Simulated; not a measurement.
Predict the output of the script below (Python API).

Script `convert.py`:
```python
"""Write the input file for La3Tl without running it."""

import dft


def main() -> None:
    xtal = (
        dft.Lattice.of((5.06, 0.0, 0.0), (0.0, 5.06, 0.0), (0.0, 0.0, 5.06))
        .atom("La", (0.0, 0.5, 0.5))
        .atom("La", (0.5, 0.0, 0.5))
        .atom("La", (0.5, 0.5, 0.0))
        .atom("Tl", (0.0, 0.0, 0.0))
    )

    job = (
        xtal.calculation()
        .functional("pbesol", dispersion="d3bjatm")
        .basis(380)
        .kpoints(5)
        .occupations("Fermi-Dirac", width=0.3)
        .scf(max_iterations=80)
        .elastic("clamped_ion")
    )
    print(job.to_yaml(atoms="all"))


if __name__ == "__main__":
    main()
```

```console
$ python convert.py
crystal:
  lattice:
    - [5.06, 0.0, 0.0]
    - [0.0, 5.06, 0.0]
    - [0.0, 0.0, 5.06]
  atoms:
    - { symbol: La, position: [0.0, 0.5, 0.5] }
    - { symbol: La, position: [0.5, 0.0, 0.5] }
    - { symbol: La, position: [0.5, 0.5, 0.0] }
    - { symbol: Tl, position: [0.0, 0.0, 0.0] }
basis:
  ecutwfc: 380.0
kpoints:
  mp_grid:
    grid: [5, 5, 5]
hamiltonian:
  xc: pbesol
  dispersion: d3bjatm
scf:
  max_iter: 80
  occupations:
    method: fermi_dirac
    width: 0.3
elastic:
  mode: clamped_ion
```

The input is only written out: it wasn't run, and its settings aren't tested.

The run behind this (4 atoms in its input) took 0.5 s of wall time on one thread of Intel Xeon Platinum 8259CL (Skylake/Cascade Lake). The host was shared, and the program was a development build.
